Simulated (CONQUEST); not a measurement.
## Ag under changes of volume

One of the cells (16.707 Å³/atom); the others are scaled copies at fixed shape and fractional positions:

```
CELL_PARAMETERS angstrom
2.86950 0.00000 0.00000
0.00000 2.86950 0.00000
0.00000 0.00000 4.05808
ATOMIC_POSITIONS crystal
Ag 0.00000 0.00000 0.00000
Ag 0.50000 0.50000 0.50000
```

```yaml
Program: CONQUEST 1.3
Functional: PBE
Potentials_or_basis: PseudoDojo NC PBE, DZ, grid of 32 × 32 × 40 points
k_mesh: 9 × 9 × 7
Occupations: fermi-dirac, width 0.05 eV
Spin: no spin polarisation
```

| volume (Å³/atom) | energy over the lowest point (meV/atom) | pressure (GPa) |
| --- | --- | --- |
| 16.025 | 60.09 | 12.6 |
| 16.366 | ? | ? |
| 16.707 | 19.61 | 7.0 |
| 17.048 | 7.34 | 4.4 |
| 17.389 | 0.00 | 2.6 |

**Question.** What does the run at 16.366 Å³/atom give?

**Answer.** Energy over the lowest point 36.87 meV/atom; pressure 9.4 GPa.

Worked out: A Birch-Murnaghan fit of order 2 (a polynomial in V^(-2/3)) to the other rows has its minimum at 17.83 Å³/atom, just outside them, with B0 = V·E''(V) = 93 GPa. It gives 36.95 meV/atom at 16.366 Å³/atom, against the run's 36.87, and -dE/dV = 9.5 GPa, against 9.4.

Energies are extrapolated to zero smearing.

Caveats: the atomic basis is small; the basis of atomic orbitals isn't converged, which shifts pressures, moduli and gaps; the run breaks the cell's symmetry a little.

Time and hardware: 5 timed runs behind this (PBE equation of state) needed 30 to 31 s of wall time each (median 30 s), on one thread of Intel Xeon Platinum 8581C (Emerald Rapids). Launch command: `Conquest`. The hosts were shared with other jobs, which can slow a run.
